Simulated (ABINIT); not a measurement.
AlAg in ABINIT: the effect of target pressure

Crystal: AlAg.

```
Ag Al
1.0
     2.92639    0.00000    0.00000
    -1.46319    2.53433    0.00000
     0.00000    0.00000    4.42760
Ag Al
1 1
Direct
  0.66667 0.33333 0.00000
  0.00000 0.00000 0.50000
```

The cell comes from a database or a generator and needn't be the stable form of this composition.

Alike in all runs:

| Item | Value |
| --- | --- |
| Program | ABINIT 10.8.3 (patched build) |
| Task | relaxation of cell and atoms |
| Functional | PBEsol |
| Potentials or basis | JTH PAW PBE v2.0 |
| Cutoff | 463 eV |
| k mesh | 10 × 10 × 6 |
| Occupations | fermi-dirac, width 0.05 eV |
| Spin | no spin polarisation |

Each run relaxes the cell or the atoms first.

```csv
target pressure,relaxed volume (Å³/atom)
0 GPa,16.24
10 GPa,15.01
20 GPa,?
```

Task: What does the run with target pressure 20 GPa give?

Result: Relaxed volume 14.18 Å³/atom.

Caveats: the PAW data sets were made with another functional, which shifts forces and pressure a little.

Time and hardware: 3 timed runs behind this (PBEsol cell relaxation; inputs of 2 atoms) took 55 to 77 s of wall time each, on one thread of Intel Xeon 6975P-C (Granite Rapids). Launch command: `abinit run.abi > log 2>&1`. The hosts were shared with other jobs, which can slow a run.
